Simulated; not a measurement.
**NbRh: from λ and ω_log to T_c — the program, plane waves and PAW**

Space group P4/mmm (No. 123), 2 atoms in the cell of the first input below: a = 2.864 Å, b = 2.864 Å, c = 3.870 Å, α = 90.00°, β = 90.00°, γ = 90.00°.

The structure is a measured one, not always of the ambient phase, relaxed without spin–orbit coupling to zero pressure (pressure 0.0 GPa with this functional, without spin–orbit coupling). Functional: PBE.

Input:

```yaml
crystal:
  lattice:
    - [2.8640566671, 0.0, 0.0]
    - [0.0, 2.8640566671, 0.0]
    - [0.0, 0.0, 3.8702342307]
  atoms:
    - { symbol: Nb, position: [0.0, 0.0, 0.0] }
    - { symbol: Rh, position: [0.5, 0.5, 0.5] }
basis:
  ecutwfc: 420
  ecutrho_ratio: 4
kpoints:
  mp_grid: { grid: [12, 12, 10] }
hamiltonian:
  xc: pbe
scf:
  occupations: { method: methfessel_paxton, width: 0.2 }
output: {}
phonons:
  supercell: [2, 2, 2]
  qpath:
    path:
      - [[0.0, 0.0, 0.0], [0.0, 0.5, 0.0], [0.5, 0.5, 0.0], [0.0, 0.0, 0.0], [0.0, 0.0, 0.5], [0.0, 0.5, 0.5], [0.5, 0.5, 0.5], [0.0, 0.0, 0.5]]
      - [[0.0, 0.5, 0.0], [0.0, 0.5, 0.5]]
      - [[0.5, 0.5, 0.0], [0.5, 0.5, 0.5]]
    npoints: 6
  electrical_resistivity: { mesh: [24, 24, 20], temperatures: [50, 100, 200, 300, 500] }
  superconductivity: { mesh: [24, 24, 20], eliashberg_equations: false }
```

```bash
dft run input.yaml --threads 8 --pin off --max-ram 15360MiB --backend cpu --events-out ev --progress --plain --runs-dir out
```

Time: 2.9 min on 8 threads of Arm Neoverse V1, with other jobs on the host, peak memory 3.2 GiB.

On the finest mesh λ = 0.5824, ω_log = 17.117 meV, N(E_F) = 0.847 states per eV, spin and cell. λ by mesh: 24×24×20 0.582, 12×12×10 0.592, 6×6×5 0.661.

What T_c does McMillan's formula in the Allen–Dynes form give for μ* = 0.10?

T_c = (ω_log/1.2) exp[−1.04(1+λ)/(λ − μ*(1+0.62λ))] = (198.63 K/1.2) × exp(−1.6457/0.4463) = 4.14 K. By mesh, finest first, the same formula gives 4.14, 4.37, 6.02 K.

```json
{"μ*": "0.08", "McMillan (K)": "5.12", "Allen–Dynes with strong-coupling factors (K)": "5.27"}
{"μ*": "0.10", "McMillan (K)": "4.14", "Allen–Dynes with strong-coupling factors (K)": "4.25"}
{"μ*": "0.12", "McMillan (K)": "3.26", "Allen–Dynes with strong-coupling factors (K)": "3.34"}
{"μ*": "0.13", "McMillan (K)": "2.86", "Allen–Dynes with strong-coupling factors (K)": "2.93"}
{"μ*": "0.14", "McMillan (K)": "2.48", "Allen–Dynes with strong-coupling factors (K)": "2.54"}
{"μ*": "0.16", "McMillan (K)": "1.82", "Allen–Dynes with strong-coupling factors (K)": "1.85"}
{"μ*": "0.20", "McMillan (K)": "0.82", "Allen–Dynes with strong-coupling factors (K)": "0.84"}
```

Caveats: small supercell, couplings not converged in it; with so small a supercell and a typed μ*, T_c can miss a measured one by a factor of two or more.

The numbers describe NbRh as a phonon-mediated superconductor of moderate coupling, with λ = 0.5824 and T_c of a few kelvin for customary μ*. At this strength, the Coulomb term cancels an appreciable part of the attraction, and the remainder sits in the denominator of an exponent. T_c therefore falls from 5.12 to 0.82 K across the μ* range, while the strong-coupling factors barely matter. The same leverage explains the mesh dependence: the drop from 6.02 to 4.14 K follows almost entirely from the smaller λ, with ω_log nearly unchanged.

Elemental niobium couples considerably more strongly. Rhodium adds d electrons and has deeper 4d states, so the Fermi level lies at a different filling of the hybridised d bands. The resulting density of states, modest for two transition-metal atoms, probably accounts for part of the weaker coupling, though changes in the electron–phonon matrix elements and lattice stiffness may contribute as well. The totals don't show which phonons carry the pairing.
